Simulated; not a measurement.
**Settings compared: K₄ZnAs₂**

input.yaml:

```yaml
crystal:
  lattice:
    - [5.780461, 0.0, 0.0]
    - [2.889828, 5.006722, 0.0]
    - [2.8901, 1.668907, 8.998233]
  atoms:
    - { symbol: K, position: [0.7912, 0.7912, 0.6264] }
    - { symbol: K, position: [0.2088, 0.2088, 0.3736] }
    - { symbol: K, position: [0.61521, 0.61521, 0.15437] }
    - { symbol: K, position: [0.38479, 0.38479, 0.84563] }
    - { symbol: Zn, position: [0.0, 0.0, 0.0] }
    - { symbol: As, position: [0.91465, 0.91465, 0.25605] }
    - { symbol: As, position: [0.08535, 0.08535, 0.74395] }
  symmetry: { tolerance: 0.0003 }
kpoints:
  mp_grid: { grid: [4, 4, 4], shift: [0, 0, 0] }
magnetization:
  spin_polarized: false
scf:
  occupations: { method: fermi_dirac }
hamiltonian:
  pseudopotentials: { kind: paw }
  xc: r2scan
basis:
  ecutwfc: 500
output:
  forces: true
  stress: true
  eigenvalues: true
  write_density: true
  write_potential: true
  elf: true
  volumetric_format: npy
relax:
  max_steps: 40
  cell: {}
```

Launch command:

```bash
dft run input.yaml --threads 1 --pin off --max-ram 2560MiB --backend cpu --events-out ev --progress --plain --runs-dir out
```

Origin of the cell: a database entry, scaled a little.

The smearing width isn't typed, so it takes its default of 0.1 eV.

Output of this run (shortened):

```
SCF iter   1: F=—  HF=-19228.855383 eV  Δρ=6.33e-3  dr2=7.82e-2  dr2_τ=7.31e-3
SCF iter   2: F=—  HF=-19228.866560 eV  Δρ=1.63e-3  dr2=4.57e-3  dr2_τ=3.83e-4  defer=8
SCF iter   3: F=—  HF=-19228.864232 eV  Δρ=1.29e-3  dr2=2.69e-3  dr2_τ=6.13e-5  defer=8
SCF iter   4: F=—  HF=-19228.864196 eV  Δρ=4.19e-4  dr2=5.77e-4  dr2_τ=1.25e-5  defer=8
SCF iter   5: F=—  HF=-19228.864204 eV  Δρ=1.21e-4  dr2=5.17e-5  dr2_τ=1.55e-6  defer=8
SCF iter   6: F=—  HF=-19228.864353 eV  Δρ=2.91e-5  dr2=4.32e-6  dr2_τ=1.12e-7  defer=8
SCF iter   7: F=—  HF=-19228.864356 eV  Δρ=7.23e-6  dr2=5.52e-7  dr2_τ=6.65e-9  defer=8
SCF iter   8: F=-19228.864356 eV  HF=-19228.864356 eV  Δρ=4.29e-6  dr2=5.60e-8  dr2_τ=7.79e-10
relax step   1: F+E_penalty+E_count = -19228.864356 eV  Δ(F+E_penalty+E_count) = +0.000e0 eV  max|allowed force component| = 1.408e-1 eV/Å  Δτ_max = 0.0000 Å  P = -0.416 GPa  Ω = 260.419 Å³ […]
relax step   2: F+E_penalty+E_count = -19228.870394 eV  Δ(F+E_penalty+E_count) = -6.038e-3 eV  max|allowed force component| = 3.973e-2 eV/Å  Δτ_max = 0.0081 Å  P = -0.204 GPa  Ω = 257.957 Å³ […]
relax step   3: F+E_penalty+E_count = -19228.872781 eV  Δ(F+E_penalty+E_count) = -2.388e-3 eV  max|allowed force component| = 1.084e-2 eV/Å  Δτ_max = 0.0198 Å  P = +0.020 GPa  Ω = 254.719 Å³ […]
relax step   4: F+E_penalty+E_count = -19228.872862 eV  Δ(F+E_penalty+E_count) = -8.069e-5 eV  max|allowed force component| = 5.303e-3 eV/Å  Δτ_max = 0.0036 Å  P = +0.008 GPa  Ω = 255.007 Å³ […]
relax step   5: F+E_penalty+E_count = -19228.872492 eV  Δ(F+E_penalty+E_count) = +3.702e-4 eV  max|allowed force component| = 5.285e-3 eV/Å  Δτ_max = 0.0000 Å  P = +0.006 GPa  Ω = 255.007 Å³  stress off target by 2.06e-2 GPa […]
SCF 5 converged in 5 iterations: F = -19228.872492 eV  dr2 = 6.93e-11
basis re-selected at this cell: Δ(F+E_penalty+E_count) = +3.702e-4 eV, ΔP = -0.001 GPa vs the last step (what re-selecting the basis moved, of the pressure what is left beyond the Pulay corre […]
SCF converged after 5 iterations
Free energy (F): -19228.872492 eV
Harris-Foulkes:  -19228.872492 eV  (|F-HF|=1.38e-10)
Internal energy: -19228.871586 eV  (E = F + TS)
E sigma→0 (E₀):  -19228.872039 eV
Entropy (-TS):   -0.000906 eV (-0.129 meV/atom)
Fermi energy:    4.420007 eV
--- Per-component energies (eV) ---
  E_band       = -1117.644127
  E_kinetic    = 1351.891175
  E_local      = -9818.042516  (includes V_loc(G=0)·N_el)
  E_nonlocal   = -676.398012
  E_hartree    = 4499.691090
  E_xc         = -808.048033
  E_vxc        = -967.860221  (∫ρ·V_xc dr)
  E_paw        = -8692.556226  (= ΣΔE_a)
  E_vpaw       = -63.548173  (= ΣTr[D̂ρ^β])
  E_aug_tail   = -0.000074  (compensation charges beyond the density's cutoff)
  E_vtau       = 56.931655  (kinetic-family band-sum trace: ∫τ·v_τ [+ j·A + Jᵃ·Aᵃ] dr)
  E_ewald      = -5081.526816
  E_core_change = -3.882175  (= ΣΔE_core)
  E_smearing   = -0.000906  (= −TS)
  Σ components = -19228.872492   (vs F -19228.872492, Δ=0.00e0)
--- Forces (eV/Å), atoms counted from 1 ---
  atom   1  K     -0.000000     0.000000    -0.001407
  atom   2  K      0.000000    -0.000000     0.001407
  atom   3  K     -0.000000     0.000000    -0.002829
  atom   4  K      0.000000    -0.000000     0.002829
  atom   5  Zn    -0.000000     0.000000     0.000000
  atom   6  As     0.000000    -0.000000     0.005285
  atom   7  As    -0.000000     0.000000    -0.005285
  max |Σ_I F_I| component: 1.58e-17 eV/Å
--- Stress (GPa, compression-positive) ---
       -0.000547      -0.000000       0.000000
       -0.000000      -0.000547      -0.000000
        0.000000      -0.000000       0.020552
  P = ⅓ Tr σ = 0.0065 GPa (0.065 kbar)
--- Relaxed structure (4 steps of the walk, 4 accepted, 1 SCFs on fresh bases) ---
  F+E_penalty+E_count = -19228.872492 eV   max|allowed force component| = 5.285e-3 eV/Å   (the final SCF, on the basis selected at the relaxed cell)
  cell:  # Å, volume = 255.0070 Å³
    - [5.736771, 0.000231, -1.168e-6]
    - [2.868186, 4.968305, -4.923e-7]
    - [2.868321, 1.656178, 8.947184]
  atoms:
    - { symbol: K, position: [0.791497, 0.791497, 0.625510] }
    - { symbol: K, position: [0.208503, 0.208503, 0.374490] }
    - { symbol: K, position: [0.616378, 0.616378, 0.150867] }
    - { symbol: K, position: [0.383622, 0.383622, 0.849133] }
    - { symbol: Zn, position: [0.0, 0.0, 0.0] }
    - { symbol: As, position: [0.914874, 0.914874, 0.255379] }
    - { symbol: As, position: [0.085126, 0.085126, 0.744621] }
```

The same input was run again with these changes:

1. `scf.occupations.method` fermi_dirac → methfessel_paxton; `scf.occupations.width` default → 0.05; `basis.ecutwfc` 500 → "800 eV"; `scf.mixing.preconditioner` default → kerker
2. `hamiltonian.dispersion` default → d3bjatm; `scf.initial_density.chi_scale` default → 0.0
3. `scf.convergence.dr2_threshold` default → 1.0e-11
4. `basis.ecutrho_ratio` default → 12; `scf.mixing.algorithm` default → anderson; `scf.mixing.beta` default → 0.5; `scf.mixing.ndim` default → 4

| run | end | SCF iterations | volume (Å³/atom) | max force component (eV/Å) | moment (μB) | ΔE(σ→0) (meV/atom) |
| --- | --- | --- | --- | --- | --- | --- |
| base | converged | 33 | 36.43 | 0.005 | – | 0 |
| 1 | converged | 42 | 36.43 | 0.005 | – | -0.77 |
| 2 | converged | 41 | 35.59 | 0.002 | – | – |
| 3 | converged | 50 | 36.43 | 0.005 | – | 0.00 |
| 4 | input refused | 0 | – | – | – | – |

Energies are compared only where functional, datasets, charge and starting cell are the same.

Caveats of the base run: the relaxation held the start's symmetry, so the end may be a saddle point.

The base run ran for 2.3 min on 1 thread of Arm Neoverse V2, on a shared host, peak memory 1.2 GiB, from the program's own first density.
